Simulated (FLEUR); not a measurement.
TaSe2: equation of state with PBE

TaSe2:

```xyz
3
Lattice="3.5098 0.0000 0.0000 -1.7549 3.0396 0.0000 0.0000 0.0000 6.5996" Properties=species:S:1:pos:R:3 pbc="T T T"
Ta    0.0000    0.0000    0.0000
Se    0.0000    2.0264    1.6275
Se    1.7549    1.0132    4.9721
```

The cell is a database's computed one.

```yaml
Program: FLEUR MaX-R8.1 (later development tree)
Task: equation of state
Functional: PBE
Potentials_or_basis: all-electron
Basis: FLAPW
Kmax: 4.97 1/bohr
k_mesh: 9 × 9 × 4
Occupations: fermi-dirac, width 0.05 eV
Spin: no spin polarisation
```

```yaml
Equilibrium_volume: 23.78 Å³/atom
Bulk_modulus_at_fixed_shape_and_positions: 98 GPa
Pressure_derivative_of_the_bulk_modulus: 4.2
```

Energy against volume, from the lowest point:
```
volume (Å³/atom)  energy (meV/atom)
          22.061              43.14
          22.531              21.84
          23.000               8.03
          23.469               0.94
          23.939               0.00
          24.408               4.56
          24.878              14.04
```

Caveat: the cell was scaled at fixed shape and fractional positions, which overstates the stiffness of a crystal with free parameters, most of all of layers and chains; this functional lacks dispersion, which binds the layers, so the pressure and a relaxed spacing across them are unreliable. Spin-orbit coupling is left out, which matters for the levels of Ta.
